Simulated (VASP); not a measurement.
# NiO2 (C2/m) in VASP: further runs, part 2 of 2

VASP 6.6.1. The steps go on from the part before.

### Step 4. Single point, PBE+D3(BJ)

This run uses another cell than the first one, of 67.91 Å³/atom, 6.631 times its volume.

Contents of INCAR:

```
  ALGO = Fast
  DIPOL = 0.5 0.5 0.500
  EDIFF = 1E-6
  ENCUT = 520
  GGA = PE
  IDIPOL = 3
  ISIF = 2
  ISMEAR = 0
  IVDW = 12
  LASPH = True
  LCHARG = True
  LDIPOL = True
  LELF = True
  LREAL = False
  LVACPOTAV = True
  LVHAR = True
  LWAVE = False
  NBANDS = 18
  NELM = 100
  PREC = Accurate
  SIGMA = 0.02
```

Contents of KPOINTS:

```
k-points
0
Gamma
  12 12 1
```

Contents of POSCAR:

```
NiO2
1.0
    2.8111758300      0.0000000000      0.0000000000
   -1.4055879150      2.4345370124      0.0000000000
    0.0000000000      0.0000000000     29.7663340115
O Ni
2 1
Direct
    0.9966340669      0.9932681338      0.4682330498
    0.6632972244      0.3265944488      0.5317669502
    0.3299656456      0.6599312913      0.5000000000
```

Potentials or basis: VASP PAW PBE potentials, release 64 (O, Ni).

Command:

```console
$ cat potpaw_PBE.64/O/POTCAR potpaw_PBE.64/Ni/POTCAR > POTCAR
$ mpirun -np 1 vasp_std > vasp.out
```

OUTCAR:

```text
EDIFF = 1E-6
   ENCUT = 520
   GGA = PE
   ISIF = 2
   ISMEAR = 0
   IVDW = 12
   LASPH = True
   LREAL = False
   NELM = 100
   PREC = Accurate
 IVDW          = 12

 ion  position               nearest neighbor table
   1  0.997  0.993  0.468-   3 1.88   3 1.88   3 1.88
   2  0.663  0.327  0.532-   3 1.88   3 1.88   3 1.88
   3  0.330  0.660  0.500-   1 1.88   2 1.88   2 1.88   1 1.88   2 1.88   1 1.88

  LATTYP: Found a hexagonal cell.
 ALAT       =     2.8111758300
 C/A-ratio  =    10.5885706948

  Lattice vectors:

 A1 = (   2.8111758300,   0.0000000000,   0.0000000000)
 A2 = (  -1.4055879150,   2.4345370124,   0.0000000000)
 A3 = (   0.0000000000,   0.0000000000,  29.7663340115)

Analysis of symmetry for initial positions (statically):
=====================================================================
 Subroutine PRICEL returns:
 Original cell was already a primitive cell.

 Routine SETGRP: Setting up the symmetry group for a
 hexagonal supercell.

 Subroutine GETGRP returns: Found 12 space group operations
 (whereof  2 operations were pure point group operations)
 out of a pool of 24 trial point group operations.

The static configuration has the point symmetry C_1h.
 The point group associated with its full space group is D_3d.

Analysis of symmetry for dynamics (positions and initial velocities):
=====================================================================
 Subroutine PRICEL returns:
 Original cell was already a primitive cell.

 Routine SETGRP: Setting up the symmetry group for a
 hexagonal supercell.

 Subroutine GETGRP returns: Found 12 space group operations
 (whereof  2 operations were pure point group operations)
 out of a pool of 24 trial point group operations.

The dynamic configuration has the point symmetry C_1h.
 The point group associated with its full space group is D_3d.

 Subroutine INISYM returns: Found 12 space group operations
 (whereof  2 operations are pure point group operations),
 and found     1 'primitive' translations

----------------------------------------------------------------------------------------

                                     Primitive cell

  volume of cell :     203.7182

  direct lattice vectors                    reciprocal lattice vectors
     2.811175830  0.000000000  0.000000000     0.355723036  0.205377859  0.000000000
    -1.405587915  2.434537012  0.000000000     0.000000000  0.410755719  0.000000000
     0.000000000  0.000000000 29.766334011     0.000000000  0.000000000  0.033595000

  length of vectors
     2.811175830  2.811164857 29.766334011     0.410754115  0.410755719  0.033595000

  position of ions in fractional coordinates (direct lattice)
     0.996634067  0.993268134  0.468233050
     0.663297224  0.326594449  0.531766950
     0.329965646  0.659931291  0.500000000

  ion indices of the primitive-cell ions
   primitive index   ion index
                 1           1
                 2           2
                 3           3

----------------------------------------------------------------------------------------

 KPOINTS: k-points

Automatic generation of k-mesh.
 Grid dimensions read from file:
 generate k-points for:   12   12    1

 Generating k-lattice:
[... 23 lines left out ...]
  0.333333  0.000000  0.000000      6.000000
  0.416667  0.000000  0.000000      6.000000
[... 11 lines left out ...]
  0.333333  0.250000  0.000000     12.000000
  0.333333  0.333333  0.000000      2.000000
   k-points           NKPTS =     19   k-points in BZ     NKDIM =     19   number of bands    NBANDS=     18
   number of dos      NEDOS =    301   number of ions     NIONS =      3
   total plane-waves  NPLWV = 129024
   dimension x,y,z NGX =    24 NGY =   24 NGZ =  224
   dimension x,y,z NGXF=    48 NGYF=   48 NGZF=  448
   ions per type =               2   1
   NGX,Y,Z   is equivalent  to a cutoff of  14.19, 14.19, 12.51 a.u.
   NGXF,Y,Z  is equivalent  to a cutoff of  28.39, 28.39, 25.02 a.u.
 SYSTEM =  unknown system
   PREC   = accura    normal or accurate (medium, high low for compatibility)
   ISTART =      0    job   : 0-new  1-cont  2-samecut
   ICHARG =      2    charge: 1-file 2-atom 10-const
   ISPIN  =      1    spin polarized calculation?
   LNONCOLLINEAR =      F non collinear calculations
   LSORBIT =      F    spin-orbit coupling
   LASPH  =      T    aspherical Exc in radial PAW
   ENCUT  =  520.0 eV  38.22 Ry    6.18 a.u.   5.23  5.23 55.35*2*pi/ulx,y,z
   NELM   =    100;   NELMIN=  2; NELMDL= -5     # of ELM steps
   EDIFF  = 0.1E-05   stopping-criterion for ELM
   LREAL  =      F    real-space projection
   EDIFFG = 0.1E-04   stopping-criterion for IOM
   NSW    =      0    number of steps for IOM
   IBRION =     -1    ionic relax: 0-MD 1-quasi-New 2-CG
   NFREE  =      0    steps in history (QN), initial steepest desc. (CG)
   ISIF   =      2    stress and relaxation
   ISYM   =      2    0-nonsym 1-usesym 2-fastsym
   POTIM  = 0.5000    time-step for ionic-motion
   TEBEG  =    0.0;   TEEND  =   0.0 temperature during run
   PSTRESS=    0.0 pullay stress
   NELECT =      22.0000    total number of electrons
   NUPDOWN=      -1.0000    fix difference up-down
   EMIN   =  10.00;   EMAX   =-10.00  energy-range for DOS
   EFERMI =   0.00;   METHOD = LEGACY
   ISMEAR =     0;   SIGMA  =   0.02  broadening in eV -4-tet -1-fermi 0-gaus
   EFERMI_NEDOS =   21; number of points for ismear=-14 and -15
   IALGO  =     68    algorithm
   IMIX   =      4    mixing-type and parameters
     AMIX     =   0.40;   BMIX     =  1.00
     AMIX_MAG =   1.60;   BMIX_MAG =  1.00
  volume/ion in A,a.u.               =      67.91       458.25
  Fermi-wavevector in a.u.,A,eV,Ry     =   0.779601  1.473233  8.269321  0.607778
  Thomas-Fermi vector in A             =   1.882739
   LORBIT       =      0    0 simple, 1 ext, 2 COOP (PROOUT), +10 PAW based schemes
   GGA     = PE    functional components
   LHFCALC =     F    Hartree Fock is set to
   AEXX    =    0.0000 exact exchange contribution
   IVDW    =    12    specifies the selected vdW correction
   LEPSILON=     F    determine dielectric tensor
   LRPA    =     F    only Hartree local field effects (RPA)
 non-spin polarized calculation
 RMM-DIIS sequential band-by-band and
 Gauss-broadening in eV      SIGMA  =   0.02
  energy-cutoff  :      520.00
  volume of cell :      203.72
 maximum number of plane-waves:      5524
 NGX is ok and might be reduce to    24
   NGX = 11   NGY = 11   NGZ =111

 dipolmoment           0.000000      0.000000     -0.000000 electrons x Angstroem

 number of electron      21.9999985 magnetization

 dipolmoment           0.000000      0.000000      0.000000 electrons x Angstroem

 Free energy of the ion-electron system (eV)
  ---------------------------------------------------
  ext. energy  EPLUGINS =         0.00000000
  ---------------------------------------------------
  free energy    TOTEN  =       -17.46968845 eV

  energy without entropy =      -17.46968845  energy(sigma->0) =      -17.46968845

 E-fermi :  -6.3448     XC(G=0):  -1.9738

 val. band max:       -6.5372896566   @ k =   0.0833   0.0833   0.0000
 cond. band min:      -5.2374426989   @ k =   0.2500   0.0000   0.0000
 fundamental gap:      1.2998469577
 Fermi energy:        -6.3448252190

 k-point     1 :       0.0000    0.0000    0.0000
  band No.  band energies     occupation
      1     -25.7775      2.00000
      2     -23.5130      2.00000
      3     -11.7278      2.00000
      4     -11.7278      2.00000
      5     -11.6489      2.00000
      6      -8.4691      2.00000
[... 376 lines left out ...]
      5     -11.2612      2.00000
      6      -9.6784      2.00000
[... 10 lines left out ...]
     17       8.4627      0.00000
     18       9.2075      0.00000

------------------------ aborting loop because EDIFF is reached ----------------------------------------

 Edisp (eV)   -0.31223

 E8    (eV) :    -0.1163

  FORCE on cell =-STRESS in cart. coord.  units (eV):
  Direction    XX          YY          ZZ          XY          YZ          ZX
  --------------------------------------------------------------------------------------
  -------------------------------------------------------------------------------------
  Total       0.16294     0.16294     0.08313     0.00000     0.00000     0.00000
  in kB       1.28149     1.28148     0.65383     0.00000     0.00000     0.00000
  external pressure =        1.07 kB  Pullay stress =        0.00 kB

 VOLUME and BASIS-vectors are now :
 -----------------------------------------------------------------------------
  energy-cutoff  :      520.00
  volume of cell :      203.72
      direct lattice vectors                 reciprocal lattice vectors
     2.811175830  0.000000000  0.000000000     0.355723036  0.205377859  0.000000000
    -1.405587915  2.434537012  0.000000000     0.000000000  0.410755719  0.000000000
     0.000000000  0.000000000 29.766334011     0.000000000  0.000000000  0.033595000

 POSITION                                       TOTAL-FORCE (eV/Angst)
 -----------------------------------------------------------------------------------
      1.40559      2.41815     13.93758        -0.000000      0.000000     -0.068655
      1.40559      0.79511     15.82875         0.000000     -0.000000      0.068655
     -0.00000      1.60663     14.88317         0.000000      0.000000      0.000000
 -----------------------------------------------------------------------------------
    total drift:                                0.000000     -0.000038      0.000004

  FREE ENERGIE OF THE ION-ELECTRON SYSTEM (eV)
  ---------------------------------------------------
  free  energy   TOTEN  =       -17.7819155346 eV

  energy  without entropy=      -17.7819155346  energy(sigma->0) =      -17.78191553

 vacuum level on the upper side and lower side of the slab         1.641         1.641
```

OSZICAR:

```text
N       E                     dE             d eps       ncg     rms          rms(c)
DAV:   1     0.197720897274E+03    0.19772E+03   -0.83954E+03   692   0.941E+02
DAV:   2     0.736718523091E+01   -0.19035E+03   -0.17567E+03   946   0.235E+02
DAV:   3    -0.246140350522E+02   -0.31981E+02   -0.31493E+02   786   0.117E+02
[... 16 lines left out ...]
RMM:  20    -0.174696822934E+02   -0.28524E-05   -0.20095E-06   667   0.945E-03    0.174E-03
RMM:  21    -0.174696845645E+02   -0.22711E-05   -0.41671E-07   627   0.620E-03    0.380E-03
RMM:  22    -0.174696864009E+02   -0.18364E-05   -0.34326E-07   627   0.515E-03    0.438E-03
RMM:  23    -0.174696879235E+02   -0.15226E-05   -0.24073E-07   627   0.532E-03    0.215E-03
RMM:  24    -0.174696884513E+02   -0.52784E-06   -0.88802E-08   599   0.255E-03
   1 F= -.17781916E+02 E0= -.17781916E+02  d E =-.284312E-43
```

stdout:

```text
POSCAR found type information on POSCAR O Ni
 POSCAR found :  2 types and       3 ions
 scaLAPACK will be used
 LDA part: xc-table for (Slater+PW92), standard interpolation
 POSCAR, INCAR and KPOINTS ok, starting setup
 FFT: planning ... GRIDC
 FFT: planning ... GRID_SOFT
 FFT: planning ... GRID
 WAVECAR not read
 entering main loop
 -----------------------------------------------------------------------------
|                                                                             |
|           W    W    AA    RRRRR   N    N  II  N    N   GGGG   !!!           |
|           W    W   A  A   R    R  NN   N  II  NN   N  G    G  !!!           |
|           W    W  A    A  R    R  N N  N  II  N N  N  G       !!!           |
|           W WW W  AAAAAA  RRRRR   N  N N  II  N  N N  G  GGG   !            |
|           WW  WW  A    A  R   R   N   NN  II  N   NN  G    G                |
|           W    W  A    A  R    R  N    N  II  N    N   GGGG   !!!           |
|                                                                             |
|     Did not find any points to average over, which means that no vacuum     |
|     field-free region was found. Please increase the size of  your cell     |
|     in the dimension of the dipole correction to obtain accurate            |
|     workfunction values.                                                    |
|                                                                             |
 -----------------------------------------------------------------------------
```

Wall time 88 s (1 thread of Intel Xeon 6975P-C (Granite Rapids), shared host); peak memory 0.35 GiB.

What came out:

| Quantity | Value |
| --- | --- |
| Free energy | -17.7819 eV |
| Largest force | 0.069 eV/Å |
| Band gap on the k mesh | 1.30 eV, indirect (least direct gap 1.51 eV) |
| Dispersion energy per atom | -0.104 eV |
| Ionisation potential of the upper face | 8.18 eV |

Forces in eV/Å, atoms in the order of the input:
```
O    0.000  0.000 -0.069
O    0.000  0.000  0.069
Ni   0.000  0.000  0.000
```

### Step 5. Single point, PBE+D3(BJ)

This run uses another cell than the first one, of 68.02 Å³/atom, 6.642 times its volume.

Contents of INCAR:

```
PREC = Accurate ; ENCUT = 520
EDIFF = 1E-7 ; ISMEAR = 0
SIGMA = 0.02 ; LREAL = False
LASPH = True ; NELM = 100
ALGO = Fast ; ISIF = 2
LWAVE = False ; LCHARG = False
LDIPOL = True ; IDIPOL = 3
DIPOL = 0.5 0.5 0.500 ; GGA = PE
IVDW = 12 ; NBANDS = 18
```

Contents of KPOINTS:

```
Automatic mesh
0
Gamma
  12 12 1
```

Contents of POSCAR:

```
NiO2
1.0
    2.8136391797      0.0000000000      0.0000000000
   -1.4068195898      2.4366535076      0.0000000000
    0.0000000000      0.0000000000     29.7663340115
O Ni
2 1
Direct
    0.9966058142      0.9932116284      0.4683675019
    0.6633254771      0.3266509541      0.5316324981
    0.3299656456      0.6599312913      0.5000000000
```

Command:

```console
$ cat potpaw_PBE.64/O/POTCAR potpaw_PBE.64/Ni/POTCAR > POTCAR
$ mpirun -np 1 vasp_std > vasp.out
```

Run time: 3.2 min. Hardware: 1 thread of Intel Xeon 6975P-C (Granite Rapids), shared host; peak memory 0.42 GiB.

Results (log left out):

```yaml
Free_energy: -17.7815 eV
Largest_force: 0.121 eV/Å
Band_gap_on_the_k_mesh: 1.29 eV, indirect (least direct gap 1.51 eV)
Dispersion_energy_per_atom: -0.104 eV
```

Forces on the atoms (eV/Å):
```
O    0.000  0.002 -0.121
O    0.000 -0.002  0.121
Ni   0.000  0.000  0.000
```

Levels at points of the mesh, in eV from the valence-band top:
| k point | band 7 | band 8 | band 9 | band 10 | band 11 | band 12 | band 13 | band 14 | band 15 | band 16 |
| --- | --- | --- | --- | --- | --- | --- | --- | --- | --- | --- |
| (0.00, 0.00, 0.00) | -1.94 | -1.14 | -0.84 | -0.84 | -0.08 | 2.40 | 2.40 | 7.36 | 7.84 | 8.20 |
| (0.50, 0.00, 0.00) | -2.48 | -1.59 | -1.55 | -1.48 | -0.89 | 1.74 | 2.30 | 12.38 | 12.98 | 13.37 |
| (0.00, 0.50, 0.00) | -2.48 | -1.59 | -1.55 | -1.48 | -0.89 | 1.74 | 2.30 | 12.38 | 12.98 | 13.37 |

Expect the measured gap to be larger: semilocal functionals such as PBE lack the derivative discontinuity. Spin polarisation is off, so any magnetic state and its effect on volume and gap are missing.

### Step 6. Summary

| task | potentials or basis | cell | k mesh | cutoff (eV) | dipole correction | gap on the mesh (eV) | pressure (GPa) | largest force (eV/Å) |
| --- | --- | --- | --- | --- | --- | --- | --- | --- |
| single point | VASP PAW PBE potentials, release 64 (Ni, O) | C2/m, 10.24 Å³/atom | 12 × 12 × 6 | 520 | no | 0.92 | 0.6 | 0.07 |
| relaxation of cell and atoms | VASP PAW PBE potentials, release 64 (Ni, O) | relaxed | 12 × 12 × 6 | 600 | no | 0.89 | 0.0 | - |
| single point | VASP PAW PBE potentials, release 64 (O, Ni) | P-3m1, 67.91 Å³/atom | 12 × 12 × 1 | 520 | yes | 1.30 | - | 0.07 |
| single point | VASP PAW PBE potentials, release 64 (O, Ni) | P-3m1, 68.02 Å³/atom | 12 × 12 × 1 | 520 | yes | 1.29 | - | 0.12 |

Alike in all rows: level PBE+D3(BJ); no spin polarisation; smearing gaussian 0.02 eV.

Total energies depend on the potentials used, so only differences within one code and one set of settings carry meaning.
